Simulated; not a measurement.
MoPt: what symmetry allows forces and stress to be

```
CELL_PARAMETERS angstrom
4.39223 0.00000 0.00000
0.00000 2.78814 0.00000
0.00000 0.00000 4.97030
ATOMIC_POSITIONS crystal
Mo 0.25000 0.00000 0.08823
Mo 0.75000 0.00000 0.89519
Pt 0.25000 0.50000 0.69732
Pt 0.75000 0.50000 0.31926
```

Method: DFT PBE, scalar-relativistic, plane waves, PAW.

Settings: cutoff 420 eV, Γ-centred mesh 10×16×8 on the computed 4-atom cell, Gaussian smearing of 0.10 eV; no spin polarisation.

This distorted cell has space group Pmm2, with 4 operations.

Without a calculation: in which directions can each atom feel a force?

A force must be left unchanged by every operation that keeps its atom in place, so it lies in the space that those operations leave fixed. Atoms that the group maps onto each other feel forces of one size.
```
atom site symmetry operations at the site equivalent to atom allowed force (Cartesian)
 Mo1            mm2                       4                   1   along (0.00, 0.00, 1.00)
 Mo2            mm2                       4                   2   along (0.00, 0.00, 1.00)
 Pt3            mm2                       4                   3   along (0.00, 0.00, 1.00)
 Pt4            mm2                       4                   4   along (0.00, 0.00, 1.00)
```

That leaves 4 independent force components of 12, tied by 1 condition that the forces sum to zero, so 3 remain. A relaxation in this cell that keeps the symmetry moves the atoms in these directions alone.

And the stress tensor?

It must be invariant under the point group, which leaves 3 independent components: yz, xz, xy vanish.

Do the computed values obey this?

Yes. Forces (eV/Å):
```
Mo1  0.000  0.000  8.528
Mo2  0.000  0.000 -5.339
Pt3  0.000  0.000 -5.888
Pt4  0.000  0.000  2.699
```

Stress (GPa, compression positive, xx yy zz yz xz xy): 27.04 25.00 41.22 0.00 0.00 0.00. The program imposes the same operations on density, forces and stress, so this confirms the analysis and is no independent test of the calculation.

Spin–orbit coupling is left out, which can shift energies with elements as heavy as these.

The PBE single point behind this (4 atoms in its input) took 39 s (wall time) on one thread (processor not recorded). The program was a development build.
